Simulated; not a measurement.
**Band structure of BiSe**

```
CELL_PARAMETERS angstrom
0.00000 3.08006 3.08006
3.08006 0.00000 3.08006
3.08006 3.08006 0.00000
ATOMIC_POSITIONS crystal
Bi 0.00000 0.00000 0.00000
Se 0.50000 0.50000 0.50000
```

Atom numbers follow the list: Bi1, Se2.

The cell is the one relaxed in the Materials Project (mp-568844), not relaxed further here; entries there can be hypothetical.

Spin–orbit coupling is left out, though it moves levels of the heavy atoms by tenths of an eV or more.

These are results of an electronic-structure code, DFT, PBE, all-electron LAPW, scalar-relativistic, not measurements.

The runs use a Γ-centred 9×9×9 k mesh, Fermi–Dirac smearing of 0.03 eV, basis error target 1 meV/atom, no spin polarisation.

Points in fractions of the reciprocal vectors of this cell: Γ (0, 0, 0), X (0.5, 0, 0.5), U (0.625, 0.25, 0.625), K (0.375, 0.375, 0.75), L (0.5, 0.5, 0.5), W (0.5, 0.25, 0.75). The path joins them by straight lines in the order Γ–X–U–K–Γ–L–W–X; legs that retrace an earlier one aren't tabulated. Energies are in eV from the Fermi level.

Is there a gap?

none: with an odd electron count and no spin polarisation the bands can't all be full, a metal in this set-up (spin order or a larger cell could open a gap).

List the levels between -20 and 5 eV at the symmetry points.


Γ: -14.78, -9.02, -2.93 (×3), 2.50 (×3)
X: -13.29, -10.38, -6.04, -4.33 (×2), 2.62, 3.57 (×2), 4.34
U: -13.18, -10.89, -5.65, -3.83, -3.75, 1.76, 2.06, 3.86, 4.43
K: -13.18, -10.89, -5.65, -3.83, -3.75, 1.76, 2.06, 3.86, 4.43
L: -13.41, -11.40, -2.44 (×2), -1.69, -1.29, -0.28 (×2)
W: -13.12, -10.92, -5.31 (×2), -2.01, -0.12, 3.53 (×2)

Run time: the run behind this (2 atoms in its input) took 16 s (wall time) on one thread of Arm Neoverse V1. Command: `dft run input.yaml --threads 1 --pin off --max-ram 2048MiB --backend cpu --events-out ev --progress --plain --runs-dir out`. The host was shared, and the program was a development build.
